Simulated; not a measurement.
WS2: the effect of functional

The system is WS2.

```
CELL_PARAMETERS angstrom
1.58946 0.91767 6.20415
-1.58946 0.91767 6.20415
0.00000 -1.83535 6.20415
ATOMIC_POSITIONS crystal
W 0.00000 0.00000 0.00000
S 0.58100 0.58100 0.58100
S 0.75030 0.75030 0.75030
```

Measurements of this composition are mostly on another form, of space group No. 194.

The cell isn't the ideal one: volume scaled by 1.02.

Alike in all runs:

```yaml
Program: an electronic-structure code
Task: single point
Potentials_or_basis: all-electron LAPW, scalar-relativistic
Basis_error_allowed: 0.002 eV/atom
k_mesh: 10 × 10 × 10
Occupations: fermi-dirac, width 0.05 eV
Spin: no spin polarisation
```

One run gave: gap on the mesh 1.19 eV; pressure -0.7 GPa; largest force 0.69 eV/Å. Which functional did it use?
A. LDA
B. PBEsol
C. r2SCAN

C.

| functional | cutoff | gap on the mesh (eV) | pressure (GPa) | largest force (eV/Å) |
| --- | --- | --- | --- | --- |
| LDA | 261 eV (chosen from the basis error) | 1.01 | -6.7 | 0.88 |
| PBEsol | 260 eV (chosen from the basis error) | 1.04 | -3.7 | 0.69 |
| r2SCAN | 260 eV (chosen from the basis error) | 1.19 | -0.7 | 0.69 |

Caveats: spin-orbit coupling is left out, which moves the levels of the heavy elements.

A k mesh can miss the band edges.

Wall-clock times with 3 atoms in the input: LDA single point, 47 s on 2 threads of Arm Neoverse V2; r2SCAN single point, 51 s on 2 threads of Arm Neoverse V2; PBEsol single point, 73 s on 2 threads of Arm Neoverse V1. This isn't a like-for-like benchmark. The hosts were shared with other jobs. The program was a development build.
